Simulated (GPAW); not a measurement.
# ZnS (F-43m) in GPAW: notebook

The runs below take ZnS through equation of state, with revTPSS+D3, BP86, PBE+D3(BJ), optB88-vdW, optPBE-vdW.

Everything below comes from runs of GPAW 26.7.0. Logs are shortened: lines on timing, memory, paths and dates and some standing lists are left out, and cuts for length are marked. The log counts tension as positive stress, the text compression.

**Measured values to compare with.**

“Electronic, vibrational, and thermodynamic properties of ZnS (zincblende and rocksalt structure)”, 2009, arxiv:0911.5022 quotes, for a bulk crystal of ZnS: bulk modulus 76.9 GPa.

How close the calculation comes is told below.

## (1) The structure

Symmetry: F-43m, No. 216, cubic system. Conventional cell: a = 5.404 Å, b = 5.404 Å, c = 5.404 Å, α = 90.00°, β = 90.00°, γ = 90.00°. Zn (site symmetry -43m) has 4 S at 2.34 Å as nearest neighbours. Around S (site symmetry -43m) lie 4 Zn at 2.34 Å.

## (2) Equation of state, revTPSS+D3

File run.py:

```python
from ase import Atoms
from ase.calculators.mixing import SumCalculator
from ase.eos import EquationOfState
from ase.io import Trajectory
from ase.units import GPa
from dftd3.ase import DFTD3
from gpaw import GPAW, PW

atoms = Atoms(['Zn', 'S'],
              cell=[[0.0, 2.702, 2.702],
                    [2.702, 0.0, 2.702],
                    [2.702, 2.702, 0.0]],
              scaled_positions=[[0.75, 0.75, 0.75],
                                [0.0, 0.0, 0.0]],
              pbc=True)

traj = Trajectory('eos.traj', 'w')
volumes, energies = [], []
for x in [0.94, 0.96, 0.98, 1.0, 1.02, 1.04, 1.06]:
    a = atoms.copy()
    a.set_cell(atoms.cell * x**(1 / 3), scale_atoms=True)
    calc = GPAW(mode=PW(600),
                xc='MGGA_X_REVTPSS+MGGA_C_REVTPSS',
                kpts={'size': (7, 7, 7), 'gamma': True},
                occupations={'name': 'fermi-dirac', 'width': 0.05},
                nbands=18,
                convergence={'density': 1e-05, 'energy': 1e-05},
                eigensolver='davidson',
                maxiter=150,
                txt=f'eos-{x:.2f}.txt')
    a.calc = SumCalculator([calc, DFTD3(method='revtpss', damping='d3zero')])
    energies.append(a.get_potential_energy())
    volumes.append(a.get_volume())
    p = -a.get_stress()[:3].mean() / GPa
    calc.write(f'eos-{x:.2f}.gpw')
    traj.write(a)
    print(f'{x:.2f} {volumes[-1]:10.4f} A^3 {energies[-1]:14.6f} eV {p:9.3f} GPa', flush=True)

v0, e0, B = EquationOfState(volumes, energies, eos='birchmurnaghan').fit()
print(f'V0 = {v0:.4f} A^3, E0 = {e0:.6f} eV, B0 = {B / GPa:.2f} GPa')
```

Potentials or basis: GPAW PAW data sets (gpaw-data 1.2.1), pw.

On the command line:

```sh
$ OMP_NUM_THREADS=1 python run.py
```

Standard output:

```text
__  _  _
 | _ |_)|_||  |
 |__||  | ||/\| - 26.7.0

Input parameters:
  mode=PW(ecut=600.0),
  convergence={'density': 1e-05, 'energy': 1e-05},
  eigensolver=Davidson(niter=2),
  kpts=MonkhorstPack(size=(7, 7, 7), gamma=True),
  maxiter=150,
  nbands=18,
  occupations=Occupations(name='fermi-dirac', width=0.05),
  xc=XC(name='MGGA_X_REVTPSS+MGGA_C_REVTPSS')

Diagonalizing LCAO Hamiltonian
Converting LCAO to pw mode

                    Zn

       S

Atoms  # Å, Bohr magnetons
|   | symbol |        x |        y |        z |    initial magnetic moments |
|---|--------|----------|----------|----------|-----------------------------|
| 0 |     Zn | 3.970262 | 3.970262 | 3.970262 | ( 0.0000,  0.0000,  0.0000) |
| 1 |      S | 0.000000 | 0.000000 | 0.000000 | ( 0.0000,  0.0000,  0.0000) |

Unit cell  # Å
| periodic |        x |        y |        z |  lengths |    angles |
|----------|----------|----------|----------|----------|-----------|
|      yes | 0.000000 | 2.646842 | 2.646842 | 3.743199 | 60.000000 |
|      yes | 2.646842 | 0.000000 | 2.646842 | 3.743199 | 60.000000 |
|      yes | 2.646842 | 2.646842 | 0.000000 | 3.743199 | 60.000000 |

Number of symmetries: 24
Symmetry operations  # r_c * U_cc + t_c -> r_c
|    | kind |            matrix            |
|----|------|------------------------------|
|  0 |  E   |  1, 0, 0,  0, 1, 0,  0, 0, 1 |
|  1 |  σ   |  1, 0, 0,  0, 0, 1,  0, 1, 0 |
|  2 |  σ   |  1, 0,-1,  0, 1,-1,  0, 0,-1 |
|  3 |  C3  |  1, 0,-1,  0, 0,-1,  0, 1,-1 |
|  4 |  C3  |  1,-1, 0,  0,-1, 1,  0,-1, 0 |
|  5 |  σ   |  1,-1, 0,  0,-1, 0,  0,-1, 1 |
|  6 |  σ   |  0, 1, 0,  1, 0, 0,  0, 0, 1 |
|  7 |  C3  |  0, 1, 0,  0, 0, 1,  1, 0, 0 |
|  8 |  C2  |  0, 1,-1,  1, 0,-1,  0, 0,-1 |
|  9 |  S4  |  0, 1,-1,  0, 0,-1,  1, 0,-1 |
| 10 |  C3  |  0, 0, 1,  1, 0, 0,  0, 1, 0 |
| 11 |  σ   |  0, 0, 1,  0, 1, 0,  1, 0, 0 |
| 12 |  S4  |  0, 0,-1,  1, 0,-1,  0, 1,-1 |
| 13 |  C3  |  0, 0,-1,  0, 1,-1,  1, 0,-1 |
| 14 |  S4  |  0,-1, 1,  1,-1, 0,  0,-1, 0 |
| 15 |  C2  |  0,-1, 1,  0,-1, 0,  1,-1, 0 |
| 16 |  C3  |  0,-1, 0,  1,-1, 0,  0,-1, 1 |
| 17 |  S4  |  0,-1, 0,  0,-1, 1,  1,-1, 0 |
| 18 |  S4  | -1, 1, 0, -1, 0, 1, -1, 0, 0 |
| 19 |  C3  | -1, 1, 0, -1, 0, 0, -1, 0, 1 |
| 20 |  C3  | -1, 0, 1, -1, 1, 0, -1, 0, 0 |
| 21 |  S4  | -1, 0, 1, -1, 0, 0, -1, 1, 0 |
| 22 |  σ   | -1, 0, 0, -1, 1, 0, -1, 0, 1 |
| 23 |  C2  | -1, 0, 0, -1, 0, 1, -1, 1, 0 |

BZ-sampling:
  Number of BZ points: 343
  Number of IBZ points: 20

  Monkhorst-Pack size: [7, 7, 7]
  Monkhorst-Pack shift: [0, 0, 0]

K-points  # in reciprocal-cell coordinates
|     |                                coordinates |     weight |
|-----|--------------------------------------------|------------|
|   0 | (  0.00000000,   0.00000000,   0.00000000) | 0.00291545 |
|   1 | (  0.14285714,   0.14285714,   0.00000000) | 0.01749271 |
|   2 | (  0.14285714,   0.14285714,   0.14285714) | 0.02332362 |
|   3 | (  0.28571429,   0.14285714,   0.14285714) | 0.03498542 |
|   4 | (  0.28571429,   0.28571429,   0.00000000) | 0.01749271 |
|   5 | (  0.28571429,   0.28571429,   0.14285714) | 0.06997085 |
|   6 | (  0.28571429,   0.28571429,   0.28571429) | 0.02332362 |
|   7 | (  0.42857143,  -0.28571429,  -0.28571429) | 0.03498542 |
|   8 | (  0.42857143,   0.28571429,  -0.42857143) | 0.13994169 |
|   9 | (  0.42857143,   0.28571429,  -0.28571429) | 0.06997085 |
| ... |                                            |            |
|  19 | (  0.42857143,   0.42857143,   0.42857143) | 0.02332362 |

Plane wave coefficients: 1259
Cutoff: 600.0 eV

Spin-components: 1 (collinear spins)
Bands:           18
Projectors:      11
Spin-degeneracy: 2
Datatype:        complex128

Parallelization:
  kpt:    1
  domain: 1
  band:   1

Density:
  Valence electrons: 18.0
  Components: 1
  Grid points: [24 24 24]
  Charge: 0.0  # |e|

Potential:
  Grid points: [24 24 24]

species:
  Zn:
    name:    Zinc
    Z:       30.0
    valence: 12
    core:    18
    charge:  0.0  # [|e|]
    compensation charges:
      type: gauss
      rc: 0.37  # [Å]
      lmax: 2
    cutoffs:
      filter: 2.14  # [Å]
      core: 2.28  # [Å]
    projectors
    | kind |    occ | energy [eV] | rcut [Å] |
    |------|--------|-------------|----------|
    |   4s |  2.000 |      -5.977 |    1.286 |
    |   4p |  0.000 |      -1.117 |    1.270 |
    |   3d | 10.000 |     -10.142 |    1.180 |
    |    s |        |      21.234 |    1.286 |
    |    p |        |      26.095 |    1.270 |
    |    d |        |      17.070 |    1.180 |

    Using partial waves for Zn as LCAO basis

  S:
    name:    Sulfur
    Z:       16.0
    valence: 6
    core:    10
    charge:  0.0  # [|e|]
    compensation charges:
      type: gauss
      rc: 0.24  # [Å]
      lmax: 2
    cutoffs:
      filter: 1.77  # [Å]
      core: 1.66  # [Å]
    projectors
    | kind |    occ | energy [eV] | rcut [Å] |
    |------|--------|-------------|----------|
    |   3s |  2.000 |     -17.254 |    0.974 |
    |   3p |  4.000 |      -7.008 |    0.979 |
    |    s |        |       9.957 |    0.974 |
    |    p |        |      20.203 |    0.979 |
    |    d |        |       0.000 |    0.900 |

    Using partial waves for S as LCAO basis

Reference energy: -59718.946550  # eV

eigensolver:
  Davidson
  Converge bands: occupied
  niter=2

density mixing:
  MSR1-Mixer
  Pratt-step length: 0.05
  Maximum mixing coefficient: 0.75
  Old densities: 10
  SVD Regularization: 0.005
  Good broyden scale: 1.0
  Trust region scale: 1.0
  Backstep threshold: 4.0
  History deletion threshold: 6.0
  Fourier metric: weight=20.0, sigma=0.015

occupation numbers:
  Fermi-Dirac:
    width: 0.0500  # eV

poisson solver:
  ecut: 4800.0  # eV

xc functional:
  name: MGGA_X_REVTPSS+MGGA_C_REVTPSS with 2 nearest neighbor stencil

convergence criteria:
- Maximum integral of absolute [dens]ity change: 1e-05 electrons / valence electron
- Maximum [total energy] change in last 3 cyles: 1e-05 eV / valence electron
- Maximum integral of absolute [eigenst]ate change: 4e-08 eV^2 / valence electron
maximum number of iterations: 150

SCF iterations
|iter     | |      energy | eigst |  dens |
|---------|-|-------------|-------|-------|
|iter:   1| |   62.504329 | +2.26 |       |
|iter:   2| |   -0.540793 | +1.04 | -0.77 |
|iter:   3| |   -2.352138 | +0.42 | -1.15 |
|iter:   4| |   -2.008806 | -0.98 | -1.15 |
|iter:   5| |   -1.848512 | -1.69 | -1.31 |
|iter:   6| |   -1.949589 | -1.68 | -1.52 |
|iter:   7| |   -1.971492 | -2.46 | -1.59 |
|iter:   8| |   -1.900027 | -2.61 | -1.64 |
|iter:   9| |   -1.885434 | -3.17 | -1.77 |
|iter:  10| |   -1.886171 | -4.03 | -1.90 |
|iter:  11| |   -1.878607 | -3.82 | -1.92 |
|iter:  12| |   -1.867261 | -2.91 | -2.03 |
|iter:  13| |   -1.867558 | -3.51 | -2.46 |
|iter:  14| |   -1.867646 | -4.89 | -3.15 |
|iter:  15| |   -1.867677c| -4.93 | -3.34 |
|iter:  16| |   -1.867675c| -6.57 | -4.04 |
|iter:  17| |   -1.867675c| -7.27 | -4.58 |
|iter:  18| |   -1.867675c| -8.79c| -5.39c|

Converged in 18 steps
Energy contributions relative to reference atoms: (reference = -59718.946550)

Energy contributions:
  Kinetic:           9.169901
  Coulomb:          -7.024198
  Zero:             -0.021947
  External:          0.000000
  Xc:               -3.991431
  Entropy:          -0.000000
  Spinorbit:         0.000000
  ----------------------------
  Free energy:      -1.867675
  Extrapolated:     -1.867675

dipole moment: (-14.148247, -14.148247, -14.148247)  # |e|*Ang

Fermi level: 5.539
Eigenvalues  # (at kpt = [0.000, 0.000, 0.000])
| band index |      eig [eV] | occ [0-2] |
|------------|---------------|-----------|
|          0 |        -9.519 |     2.000 |
|          1 |        -2.154 |     2.000 |
|          2 |        -2.154 |     2.000 |
|          3 |        -2.154 |     2.000 |
|          4 |        -1.569 |     2.000 |
|          5 |        -1.569 |     2.000 |
[... 10 lines left out ...]
|         16 |        19.202 |     0.000 |
|         17 |        19.202 |     0.000 |

Gap: 2.427 eV
Transition (v -> c):
  (s=0, k=0, n=8, [0.00, 0.00, 0.00]) -> (s=0, k=0, n=9, [0.00, 0.00, 0.00])
No difference between direct/indirect transitions

Stress tensor  # eV/Ang^3
|         x |         y |         z |
|-----------|-----------|-----------|
| -0.036439 | -0.000000 |  0.000000 |
| -0.000000 | -0.036439 |  0.000000 |
|  0.000000 |  0.000000 | -0.036439 |

# Writing to eos-0.94.gpw (mode='')
```

stdout:

```text
0.94    37.0863 A^3      -2.674389 eV     1.669 GPa
0.96    37.8754 A^3      -2.678156 eV    -0.238 GPa
0.98    38.6645 A^3      -2.673050 eV    -1.942 GPa
1.00    39.4535 A^3      -2.660039 eV    -3.461 GPa
1.02    40.2426 A^3      -2.639912 eV    -4.815 GPa
1.04    41.0317 A^3      -2.613489 eV    -6.019 GPa
1.06    41.8208 A^3      -2.581479 eV    -7.088 GPa
V0 = 37.8016 A^3, E0 = -2.678204 eV, B0 = 87.31 GPa
```

eos-0.98.txt:

```text
SCF iterations
|iter     | |      energy | eigst |  dens |
|---------|-|-------------|-------|-------|
|iter:   1| |   59.936144 | +2.25 |       |
|iter:   2| |   -0.498852 | +1.05 | -0.77 |
|iter:   3| |   -2.383379 | +0.43 | -1.15 |
|iter:   4| |   -2.019340 | -1.00 | -1.15 |
|iter:   5| |   -1.891153 | -1.68 | -1.33 |
[... 51 lines left out ...]
|         16 |        18.600 |     0.000 |
|         17 |        18.600 |     0.000 |

Gap: 2.260 eV
Transition (v -> c):
  (s=0, k=0, n=8, [0.00, 0.00, 0.00]) -> (s=0, k=0, n=9, [0.00, 0.00, 0.00])
No difference between direct/indirect transitions

Stress tensor  # eV/Ang^3
|         x |         y |         z |
|-----------|-----------|-----------|
| -0.013412 |  0.000000 | -0.000000 |
|  0.000000 | -0.013412 |  0.000000 |
| -0.000000 |  0.000000 | -0.013412 |

# Writing to eos-0.98.gpw (mode='')
```

Wall time 7.2 min (1 thread of Arm Neoverse V1, shared host); peak memory 0.75 GiB.

Results:

| Property | Result |
| --- | --- |
| Equilibrium volume | 18.90 Å³/atom (rough: see the caveat) |
| Bulk modulus | 87 GPa (rough) |

Energy against volume, from the lowest point:
| volume (Å³/atom) | energy (meV/atom) |
| --- | --- |
| 18.543 | 1.88 |
| 18.938 | 0.00 |
| 19.332 | 2.55 |
| 19.727 | 9.06 |
| 20.121 | 19.12 |
| 20.516 | 32.33 |
| 20.910 | 48.34 |

Caveat: the PAW data sets were made with another functional, which shifts forces and pressure a little.

(Continued in part 2 of 2.)
